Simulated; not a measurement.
BaCu2S2 (I4/mmm) from a database structure, relaxed with r2SCAN, was run under altered settings. All numbers are computed, without spin polarisation but where a row says otherwise.

```
CELL_PARAMETERS angstrom
-1.94410 1.94410 6.32051
1.94410 -1.94410 6.32051
1.94410 1.94410 -6.32051
ATOMIC_POSITIONS crystal
Ba 0.00000 0.00000 0.00000
Cu 0.75000 0.25000 0.50000
Cu 0.25000 0.75000 0.50000
S 0.64016 0.64016 0.00000
S 0.35984 0.35984 0.00000
```

The base run's other keys:
```yaml
kpoints:
  mp_grid: { grid: [4, 4, 4] }
hamiltonian:
  xc: hse06
scf:
  occupations: { method: fixed }
  n_extra_bands: 5
```

It takes 23 iterations with 1905 plane waves at 420 eV and 13 k points, and leaves a mean stress of +1.22 GPa. The gap over this mesh is 1.443 eV. It ran on 4 threads of Arm Neoverse N1, with other jobs on the host.

Outcomes, with energy and stress as changes against the base:
```tsv
setting	outcome	ΔF (meV/atom)	Δ mean stress (GPa)	gap on the mesh (eV)	iterations	wall time
PBE hybrid, exx coeff 0.35, omega 0.2078 1/Å	converged	–	+0.1	1.823	26	58 s
basis.xc_grid: 1	converged	0.0	0.0	1.443	23	57 s
```
A dash marks a value that wasn't obtained or can't be compared. Stress is positive in compression. The base took 65 s.

- PBE hybrid, exx coeff 0.35, omega 0.2078 1/Å. That is 35 % exact exchange, screened with ω = 0.2078 1/Å, against HSE06's 25 % screened at 0.208 1/Å. The mean stress moves by +0.1 GPa and the gap on the mesh by +0.380 eV (to 1.823). Totals of different functionals aren't comparable.

Within 1 meV an atom, 0.1 GPa and 0.005 eV of the base stay: basis.xc_grid: 1.

The runs are scalar-relativistic, without spin-orbit coupling.

The program warns that its thresholds are loose for a hybrid's stress.
